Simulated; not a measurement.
# CuCl2 (I4/mmm): a series of runs

The runs below take CuCl2 through single point, equation of state, with PBEsol.

Program: an electronic-structure code. These are calculated values, not measurements. Logs are shortened: lines on timing, memory, paths and dates and some standing lists are left out, and cuts for length are marked.

**1. Starting point**

Symmetry: I4/mmm, No. 139, tetragonal system. Conventional cell: a = 4.510 Å, b = 4.510 Å, c = 13.720 Å, α = 90.00°, β = 90.00°, γ = 90.00°. Cu (site symmetry 4/mmm) is surrounded by 4 Cl at 2.25 Å. Around Cl (site symmetry mmm) lie 2 Cu at 2.25 Å.

Measurements of this composition are mostly on another form, of space group No. 12.

**2. Single point, PBEsol, 43.71 Å³/atom (volume scaled by 0.94)**

input.yaml reads:

```yaml
crystal:
  lattice:
    - [-2.2088285535, 2.2088285535, 6.7198656859]
    - [2.2088285535, -2.2088285535, 6.7198656859]
    - [2.2088285535, 2.2088285535, -6.7198656859]
  atoms:
    - { symbol: Cu, position: [0.0, 0.0, 0.0] }
    - { symbol: Cl, position: [0.0, 0.5, 0.5] }
    - { symbol: Cl, position: [0.5, 0.0, 0.5] }
hamiltonian:
  xc: pbesol
  pseudopotentials: { kind: paw }
kpoints:
  mp_grid: { grid: [8, 8, 8] }
scf:
  occupations: { method: fermi_dirac, width: 0.05 }
output:
  forces: true
  stress: true
  eigenvalues: true
```

Potentials or basis: built-in PAW.

Run with:

```
> dft run input.yaml --threads 2 --pin off --max-ram 5632MiB --backend cpu --events-out ev --progress --plain --runs-dir out
```

The program printed:

```text
Warning: RAYON_NUM_THREADS=2 ignored (pool sized by the plan → 2); use --threads N
basis.fft_grid_basis auto: the FFT boxes are laid along the combinations [[1, 0, 1], [0, 1, 1], [0, 0, 1]] of the cell's own vectors, 4.418, 4.418 and 7.410 Å long. The dense box has 30×30×50 points. Along the cell's own vectors, as sized, it would have 50×50×50, 2.78 times as many. Of the 16 symmetry operations that the crystal satisfies within crystal.symmetry.tolerance (time reversal apart; of a slab, those that keep its plane) the dense box along the cell's own vectors carries 16, and the one as laid loses 12 of those. basis.fft_grid_basis: typed keeps the cell's own vectors: state it where this run's energies or levels are differenced outside the engine with another run's, or held beside a run that keeps those vectors.
Engine: dft, x86_64-unknown-linux-gnu
Pseudopotentials: kind: paw
Pseudopotential: Cu, paw, valence charge 19, recommended cutoff 420 eV (normal), Cu.paw
Pseudopotential: Cl, paw, valence charge 7, recommended cutoff 420 eV (normal), Cl.paw
Functional definition: PBEsol
  exchange = pbesol_x
  correlation = pbesol_c
Crystal: 3 atoms, lattice volume = 131.143 Å³
Basis set: ecut = 420 eV, 2607 PW (Γ), FFT grids on a1+a3, a2+a3, a3, exchange–correlation on 60×60×100 points (8 copies of the dense FFT grid, shifted against one another)
Bands: 21, of which v1, the nominal top of the filled ones, is band 17 counted from 1 (16 counted from 0)
Symmetry: 16 space group operations
Space group: I4/mmm (ITA 139), of the structure as read, at distance tolerance 5.1e-5 Å
k-points: 59 of 512
Non-local potential: Cu, projectors of the file, l = 0: 3, l = 1: 2, l = 2: 3, l = 3: 1
Non-local potential: Cl, projectors of the file, l = 0: 2, l = 1: 2, l = 2: 2
PAW form: soft (Blöchl's): semilocal exchange-correlation on the pseudo side does not see the compensation charge
PAW frozen core: Cu, regenerated for the run's functional, and the local potential with it (the file was generated under x = pbe(κ = 0.804, μ = 0.2195149727645171), c = pbe(β = 0.06672455060314922))
PAW frozen core: Cl, regenerated for the run's functional, and the local potential with it (the file was generated under x = pbe(κ = 0.804, μ = 0.2195149727645171), c = pbe(β = 0.06672455060314922))
PAW one-centre angular grid: Cu, 590 points (default); XC on 64 Gauss nodes
PAW one-centre angular grid: Cl, 110 points (default); XC on 64 Gauss nodes
Initial density: superposition of atomic densities (neutral atoms: chi_scale 0, normalization atom), corrected by the library's trained network
Initial wavefunctions: pseudopotential atomic-orbital guess
Functional: x = pbesol(κ = 0.804, μ = 0.12345679012345678), c = pbesol(β = 0.046)
SCF iter   1: F=—  HF=-8711.215034 eV  |F-HF|=—  |Δ(HF+E_count)|=         —  Δρ=7.16e-3  dr2=8.06e-2  ethr=1.77e-3  ⟨swp⟩=7.4  Hψ=6926  notcnv=0
preconditioner: auto → LDOS  [insulator: Δε(μ)=0.181 eV  Ē_g=10.567 eV  σ=0.050 eV  W_gap=0.56  n_scr=24 (ndim 8)  ℏωp=16.2 eV  f_vac=0.515  D(μ)=1.04/eV (n_scr^D=2)  ε∞_Penn≈3.4  β→1.0]
SCF iter   2: F=—  HF=-8711.195517 eV  |F-HF|=—  |Δ(HF+E_count)|=   1.95e-2  Δρ=2.31e-3  dr2=9.65e-3  ethr=2.44e-4  ⟨swp⟩=2.7  Hψ=2679  notcnv=0  defer=10
SCF iter   3: F=—  HF=-8711.197032 eV  |F-HF|=—  |Δ(HF+E_count)|=   1.52e-3  Δρ=1.78e-3  dr2=2.28e-3  ethr=2.93e-5  ⟨swp⟩=2.0  Hψ=2215  notcnv=0  defer=10
SCF iter   4: F=—  HF=-8711.196408 eV  |F-HF|=—  |Δ(HF+E_count)|=   6.24e-4  Δρ=2.20e-4  dr2=3.50e-5  ethr=6.92e-6  ⟨swp⟩=2.0  Hψ=1921  notcnv=0  defer=10
SCF iter   5: F=—  HF=-8711.196412 eV  |F-HF|=—  |Δ(HF+E_count)|=   4.51e-6  Δρ=1.78e-4  dr2=3.70e-5  ethr=1.06e-7  ⟨swp⟩=2.0  Hψ=2176  notcnv=0  defer=10
SCF iter   6: F=—  HF=-8711.196409 eV  |F-HF|=—  |Δ(HF+E_count)|=   3.42e-6  Δρ=7.32e-5  dr2=6.14e-6  ethr=1.06e-7  ⟨swp⟩=1.0  Hψ=1230  notcnv=0  defer=10
SCF iter   7: F=—  HF=-8711.196408 eV  |F-HF|=—  |Δ(HF+E_count)|=   6.21e-7  Δρ=1.13e-5  dr2=1.56e-7  ethr=1.86e-8  ⟨swp⟩=1.5  Hψ=1477  notcnv=0  defer=10
SCF iter   8: F=-8711.196408 eV  HF=-8711.196408 eV  |F-HF|=6.91e-11  |Δ(HF+E_count)|=   5.45e-9  Δρ=3.54e-7  dr2=1.26e-10  ethr=3.03e-10  ⟨swp⟩=5.7  Hψ=5038  notcnv=0
SCF 1 converged in 8 iterations: F = -8711.196408 eV  dr2 = 1.26e-10
SCF converged after 8 iterations
Free energy (F): -8711.196408 eV
Harris-Foulkes:  -8711.196408 eV  (|F-HF|=6.91e-11)
Internal energy: -8711.180729 eV  (E = F + TS)
E sigma→0 (E₀):  -8711.188569 eV
Entropy (-TS):   -0.015679 eV (-5.226 meV/atom)
Fermi energy:    -1.469295 eV
--- Per-component energies (eV) ---
  E_band       = -787.322580
  E_kinetic    = 619.848986
  E_local      = -9414.067533  (includes V_loc(G=0)·N_el)
  E_nonlocal   = 455.695890
  E_hartree    = 4178.361223
  E_xc         = -298.027633
  E_vxc        = -354.184199  (∫ρ·V_xc dr)
  E_paw        = -2914.028895  (= ΣΔE_a)
  E_vpaw       = -451.337793  (= ΣTr[D̂ρ^β])
  E_aug_tail   = 0.000431  (compensation charges beyond the density's cutoff)
  E_ewald      = -1339.326264
  E_core_change = 0.363066  (= ΣΔE_core)
  E_smearing   = -0.015679  (= −TS)
  E_closure    = 0.000000  (closes the sum)
  Σ components = -8711.196408   (vs F -8711.196408, Δ=0.00e0)
--- Forces (eV/Å), atoms counted from 1 ---
  atom   1  Cu     0.00000000     0.00000000     0.00000000
  atom   2  Cl     0.00000000     0.00000000     0.00000000
  atom   3  Cl    -0.00000000     0.00000000     0.00000000
  max |Σ_I F_I| component: 4.73e-30 eV/Å
--- Stress (GPa, compression-positive) ---
        0.875983       0.000000       0.000000
        0.000000       0.875983      -0.000000
        0.000000       0.000000      -0.009709
  P = ⅓ Tr σ = 0.5808 GPa (5.808 kbar)
--- Band table (eV; the first three rows and the last of 59) ---
  k-point 0: bands = ["-112.8407", "-70.5698", "-70.5698", "-70.0054", "-16.3996", "-15.0816", "-5.6072", "-5.6072", "-4.0756", "-3.6392", "-3.2418", "-3.1675", "-3.1675", "-2.9280", "-2.5508", "-2.1990", "-2.1990", "1.7768", "4.2666", "6.6126", "7.4024"]
  k-point 1: bands = ["-112.8406", "-70.5698", "-70.5698", "-70.0053", "-16.2920", "-15.1546", "-5.9663", "-5.6699", "-4.1152", "-3.9509", "-3.4318", "-3.0345", "-2.9847", "-2.8894", "-2.3951", "-2.3347", "-1.8398", "2.4591", "4.5482", "6.1093", "7.8547"]
  k-point 2: bands = ["-112.8406", "-70.5699", "-70.5699", "-70.0054", "-16.0104", "-15.3224", "-6.7676", "-5.8463", "-4.8051", "-4.1727", "-3.8252", "-2.7751", "-2.5429", "-2.4650", "-2.3555", "-2.0547", "-0.9889", "3.8850", "5.0207", "5.4152", "7.6118"]
  k-point 58: bands = ["-112.8406", "-70.5698", "-70.5698", "-70.0053", "-16.3995", "-15.0816", "-5.6075", "-5.6075", "-4.0966", "-3.6392", "-3.2419", "-3.1673", "-3.1673", "-2.9243", "-2.5476", "-2.1990", "-2.1990", "1.8553", "4.6907", "5.7926", "8.1244"]
```

Run time: 6.4 s. Hardware: 2 threads of Intel Xeon at 2.70GHz, shared host; peak memory 0.48 GiB.

What came out:

```
Free energy            : -8711.1964 eV
Pressure               : 0.6 GPa
Band gap on the k mesh : none (metal or under the smearing width)
```

Caveat: an odd number of electrons without spin polarisation forces a metal; a magnetic or distorted state may lie lower; the run has no spin polarisation; semilocal functionals often make such compounds metallic where correlation or magnetic order opens a gap, which also shifts bond lengths; the PAW data sets come from PBE, with cores solved anew for the run's functional, which leaves a small shift of forces and pressure.

**3. Single point, PBEsol, 44.64 Å³/atom (volume scaled by 0.96)**

Edit input.yaml of step 2 so:

```diff
@@ -2,5 +2,5 @@
   lattice:
-    - [-2.2088285535, 2.2088285535, 6.7198656859]
-    - [2.2088285535, -2.2088285535, 6.7198656859]
-    - [2.2088285535, 2.2088285535, -6.7198656859]
+    - [-2.2243841967, 2.2243841967, 6.7671902429]
+    - [2.2243841967, -2.2243841967, 6.7671902429]
+    - [2.2243841967, 2.2243841967, -6.7671902429]
   atoms:
@@ -20 +20,5 @@
   eigenvalues: true
+  write_density: true
+  write_potential: true
+  elf: true
+  volumetric_format: npy
```

Potentials or basis: built-in PAW.

Run with:

```
> dft run input.yaml --threads 2 --pin off --max-ram 5632MiB --backend cpu --events-out ev --progress --plain --runs-dir out
```

Wall time 8.9 s (2 threads of Intel Xeon at 2.70GHz, shared host); peak memory 0.55 GiB.

Results (log left out):

- Free energy: -8711.2016 eV
- Pressure: 0.0 GPa
- Band gap on the k mesh: none (metal or under the smearing width)

Caveat: an odd number of electrons without spin polarisation forces a metal; a magnetic or distorted state may lie lower; the run has no spin polarisation; semilocal functionals often make such compounds metallic where correlation or magnetic order opens a gap, which also shifts bond lengths; the PAW data sets come from PBE, with cores solved anew for the run's functional, which leaves a small shift of forces and pressure.

**4. Single point, PBEsol, 45.57 Å³/atom (volume scaled by 0.98)**

input.yaml reads:

```yaml
crystal:
  lattice:
    - [-2.2397252621, 2.2397252621, 6.8138619953]
    - [2.2397252621, -2.2397252621, 6.8138619953]
    - [2.2397252621, 2.2397252621, -6.8138619953]
  atoms:
    - { symbol: Cu, position: [0.0, 0.0, 0.0] }
    - { symbol: Cl, position: [0.0, 0.5, 0.5] }
    - { symbol: Cl, position: [0.5, 0.0, 0.5] }
hamiltonian:
  xc: pbesol
  pseudopotentials: { kind: paw }
kpoints:
  mp_grid: { grid: [8, 8, 8] }
scf:
  occupations: { method: fermi_dirac, width: 0.05 }
output:
  forces: true
  stress: true
  eigenvalues: true
```

Run with:

```
> dft run input.yaml --threads 2 --pin off --max-ram 5632MiB --backend cpu --events-out ev --progress --plain --runs-dir out
```

Wall time 6.6 s (2 threads of Intel Xeon at 2.70GHz, shared host); peak memory 0.48 GiB.

Results (log left out):

* Free energy: -8711.1976 eV
* Pressure: -0.5 GPa
* Band gap on the k mesh: none (metal or under the smearing width)

Caveat: an odd number of electrons without spin polarisation forces a metal; a magnetic or distorted state may lie lower; the run has no spin polarisation; semilocal functionals often make such compounds metallic where correlation or magnetic order opens a gap, which also shifts bond lengths; the PAW data sets come from PBE, with cores solved anew for the run's functional, which leaves a small shift of forces and pressure.

**5. Single point, PBEsol, 46.50 Å³/atom**

Edit input.yaml of step 4 so:

```diff
@@ -2,5 +2,5 @@
   lattice:
-    - [-2.2397252621, 2.2397252621, 6.8138619953]
-    - [2.2397252621, -2.2397252621, 6.8138619953]
-    - [2.2397252621, 2.2397252621, -6.8138619953]
+    - [-2.254859, 2.254859, 6.859903]
+    - [2.254859, -2.254859, 6.859903]
+    - [2.254859, 2.254859, -6.859903]
   atoms:
```

Run with:

```
> dft run input.yaml --threads 2 --pin off --max-ram 5632MiB --backend cpu --events-out ev --progress --plain --runs-dir out
```

It took 8.2 s on 2 threads of Intel Xeon at 2.70GHz, shared host; peak memory 0.49 GiB.

Results (log left out):

```yaml
Free_energy: -8711.1855 eV
Pressure: -0.9 GPa
Band_gap_on_the_k_mesh: none (metal or under the smearing width)
```

Caveat: an odd number of electrons without spin polarisation forces a metal; a magnetic or distorted state may lie lower; the run has no spin polarisation; semilocal functionals often make such compounds metallic where correlation or magnetic order opens a gap, which also shifts bond lengths; the PAW data sets come from PBE, with cores solved anew for the run's functional, which leaves a small shift of forces and pressure.

**6. Single point, PBEsol, 47.43 Å³/atom (volume scaled by 1.02)**

Edit input.yaml of step 5 so:

```diff
@@ -2,5 +2,5 @@
   lattice:
-    - [-2.254859, 2.254859, 6.859903]
-    - [2.254859, -2.254859, 6.859903]
-    - [2.254859, 2.254859, -6.859903]
+    - [-2.2697922763, 2.2697922763, 6.9053341452]
+    - [2.2697922763, -2.2697922763, 6.9053341452]
+    - [2.2697922763, 2.2697922763, -6.9053341452]
   atoms:
@@ -20 +20,5 @@
   eigenvalues: true
+  write_density: true
+  write_potential: true
+  elf: true
+  volumetric_format: npy
```

Potentials or basis: built-in PAW.

Run with:

```
> dft run input.yaml --threads 2 --pin off --max-ram 5632MiB --backend cpu --events-out ev --progress --plain --runs-dir out
```

Wall time 9.2 s (2 threads of Intel Xeon at 2.70GHz, shared host); peak memory 0.56 GiB.

It converged, with:

```
Free energy            : -8711.1662 eV
Pressure               : -1.3 GPa
Band gap on the k mesh : none (metal or under the smearing width)
```

Caveat: an odd number of electrons without spin polarisation forces a metal; a magnetic or distorted state may lie lower; the run has no spin polarisation; semilocal functionals often make such compounds metallic where correlation or magnetic order opens a gap, which also shifts bond lengths; the PAW data sets come from PBE, with cores solved anew for the run's functional, which leaves a small shift of forces and pressure.

**7. Single point, PBEsol, 48.36 Å³/atom (volume scaled by 1.04)**

input.yaml reads:

```yaml
crystal:
  lattice:
    - [-2.2845316001, 2.2845316001, 6.9501752337]
    - [2.2845316001, -2.2845316001, 6.9501752337]
    - [2.2845316001, 2.2845316001, -6.9501752337]
  atoms:
    - { symbol: Cu, position: [0.0, 0.0, 0.0] }
    - { symbol: Cl, position: [0.0, 0.5, 0.5] }
    - { symbol: Cl, position: [0.5, 0.0, 0.5] }
hamiltonian:
  xc: pbesol
  pseudopotentials: { kind: paw }
kpoints:
  mp_grid: { grid: [8, 8, 8] }
scf:
  occupations: { method: fermi_dirac, width: 0.05 }
output:
  forces: true
  stress: true
  eigenvalues: true
```

Run with:

```
> dft run input.yaml --threads 2 --pin off --max-ram 5632MiB --backend cpu --events-out ev --progress --plain --runs-dir out
```

Wall time 6.8 s (2 threads of Intel Xeon at 2.70GHz, shared host); peak memory 0.49 GiB.

The run converged. Its results:

```
Free energy            : -8711.1406 eV
Pressure               : -1.6 GPa
Band gap on the k mesh : none (metal or under the smearing width)
```

Caveat: an odd number of electrons without spin polarisation forces a metal; a magnetic or distorted state may lie lower; the run has no spin polarisation; semilocal functionals often make such compounds metallic where correlation or magnetic order opens a gap, which also shifts bond lengths; the PAW data sets come from PBE, with cores solved anew for the run's functional, which leaves a small shift of forces and pressure.

**8. Single point, PBEsol, 49.29 Å³/atom (volume scaled by 1.06)**

Edit input.yaml of step 7 so:

```diff
@@ -2,5 +2,5 @@
   lattice:
-    - [-2.2845316001, 2.2845316001, 6.9501752337]
-    - [2.2845316001, -2.2845316001, 6.9501752337]
-    - [2.2845316001, 2.2845316001, -6.9501752337]
+    - [-2.2990831492, 2.2990831492, 6.9944450594]
+    - [2.2990831492, -2.2990831492, 6.9944450594]
+    - [2.2990831492, 2.2990831492, -6.9944450594]
   atoms:
```

Run with:

```
> dft run input.yaml --threads 2 --pin off --max-ram 5632MiB --backend cpu --events-out ev --progress --plain --runs-dir out
```

Wall time 6.6 s (2 threads of Intel Xeon at 2.70GHz, shared host); peak memory 0.49 GiB.

Results (log left out):

* Free energy: -8711.1095 eV
* Pressure: -1.9 GPa
* Band gap on the k mesh: none (metal or under the smearing width)

Caveat: an odd number of electrons without spin polarisation forces a metal; a magnetic or distorted state may lie lower; the run has no spin polarisation; semilocal functionals often make such compounds metallic where correlation or magnetic order opens a gap, which also shifts bond lengths; the PAW data sets come from PBE, with cores solved anew for the run's functional, which leaves a small shift of forces and pressure.

**9. Equation of state, PBEsol**

Potentials or basis: built-in PAW.

This step only gathers the single runs of the series.

Results:

```yaml
Equilibrium_volume: 44.68 Å³/atom
Bulk_modulus_at_fixed_shape_and_positions: 25 GPa
Pressure_derivative_of_the_bulk_modulus: 4.9
```

Energy against volume, from the lowest point:
```
volume (Å³/atom)  energy (meV/atom)
          43.714               1.72
          44.644               0.00
          45.574               1.33
          46.505               5.36
          47.435              11.78
          48.365              20.31
          49.295              30.70
```

Caveat: the cell was scaled at fixed shape and fractional positions, which overstates the stiffness of a crystal with free parameters, most of all of layers and chains; the run has no spin polarisation.
